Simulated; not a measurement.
Write the native input for the program that does the following.

- Task: relaxation of cell and atoms
- Functional: BLYP
- Dispersion: D4
- Potentials or basis: all-electron LAPW, scalar-relativistic
- Basis error allowed: 0.001 eV/atom
- k mesh: 10 × 10 × 10
- Occupations: fermi-dirac, width 0.05 eV
- Spin: no spin polarisation

The system is TaC.

```xyz
2
Lattice="0.0000 2.2230 2.2230 2.2230 0.0000 2.2230 2.2230 2.2230 0.0000" Properties=species:S:1:pos:R:3 pbc="T T T"
Ta    0.0000    0.0000    0.0000
C     2.2230    2.2230    2.2230
```

These files were run (other wordings do the same):

input.yaml

```yaml
crystal:
  lattice:
    - [0.0, 2.223, 2.223]
    - [2.223, 0.0, 2.223]
    - [2.223, 2.223, 0.0]
  atoms:
    - { symbol: Ta, position: [0.0, 0.0, 0.0] }
    - { symbol: C, position: [0.5, 0.5, 0.5] }
kpoints:
  mp_grid: { grid: [10, 10, 10] }
scf:
  occupations: { method: fermi_dirac, width: 0.05 }
hamiltonian:
  xc: blyp
  dispersion: d4
  pseudopotentials: { kind: all_electron, lapw: { basis_error: 0.001 } }
output:
  forces: true
  stress: true
relax:
  f_tol: 0.01
  max_steps: 60
  cell: {}
```

Potentials or basis: all-electron LAPW, scalar-relativistic.

Run with:

```console
$ dft run input.yaml --threads 1 --pin off --max-ram 3072MiB --backend cpu --events-out ev --progress --plain --runs-dir out
```

Results of the run:

The relaxed volume is 11.27 Å³/atom. The relaxed cell is a = 3.170 Å, b = 3.170 Å, c = 3.170 Å, α = 60.00°, β = 60.00°, γ = 60.00°, the space group after relaxing (to 0.05 Å) is Fm-3m (No. 225) and the energy gained by relaxing is 7.2 meV/atom. The ionic steps are 5 and the pressure after relaxing is 0.0 GPa.

It took 20 s on 1 thread of Intel(R) Xeon(R) 6975P-C (Granite Rapids), with other jobs on the host, peak memory 0.38 GiB.
